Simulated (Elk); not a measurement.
**SnTe under changes of volume**

One of the cells (48.033 Å³/atom); the others are scaled copies at fixed shape and fractional positions:

```
CELL_PARAMETERS angstrom
0.00000 3.63506 3.63506
3.63506 0.00000 3.63506
3.63506 3.63506 0.00000
ATOMIC_POSITIONS crystal
Te 0.25000 0.25000 0.25000
Sn 0.00000 0.00000 0.00000
```

Measurements of this composition are mostly on another form, of space group No. 225.

```yaml
Program: Elk 11.2.3 (patched build)
Functional: PBEsol
Potentials_or_basis: APW+lo converged
rgkmax: 10
k_mesh: 7 × 7 × 7
Occupations: fermi-dirac, width 0.05 eV
Spin: no spin polarisation
```

| volume (Å³/atom) | energy over the lowest point (meV/atom) | gap on the mesh (eV) |
| --- | --- | --- |
| 44.265 | 0.00 | 0.13 |
| 45.207 | ? | ? |
| 46.149 | 4.62 | 0.24 |
| 48.033 | 20.50 | 0.33 |
| 48.974 | 32.00 | 0.37 |
| 49.916 | 45.59 | 0.41 |

What does the run at 45.207 Å³/atom give?

Energy over the lowest point 0.78 meV/atom; gap on the mesh 0.19 eV.

Worked out: A Birch-Murnaghan fit of order 3 (a polynomial in V^(-2/3)) to the other rows has its minimum at 44.52 Å³/atom with B0 = V·E''(V) = 27 GPa and B' = 3.8. It gives 0.76 meV/atom at 45.207 Å³/atom, against the run's 0.78. A straight line through the other rows of the gap, of slope 2.32 eV per unit of ln V, gives 0.18 eV, against the run's 0.19.

Energies are extrapolated to zero smearing.

Caveats: spin-orbit coupling is left out, which moves the levels of the heavy elements; an odd mesh through Γ misses points on the zone boundary, where band edges often lie; some core charge leaks from the spheres.

Timing: 6 timed runs behind this (PBEsol equation of state; inputs of 2 atoms) needed 2.4 to 2.9 min of wall time each (median 2.6 min), on 2 threads of Arm Neoverse V2. Launch command: `OMP_NUM_THREADS=2 elk`. The hosts were shared with other jobs, which can slow a run.
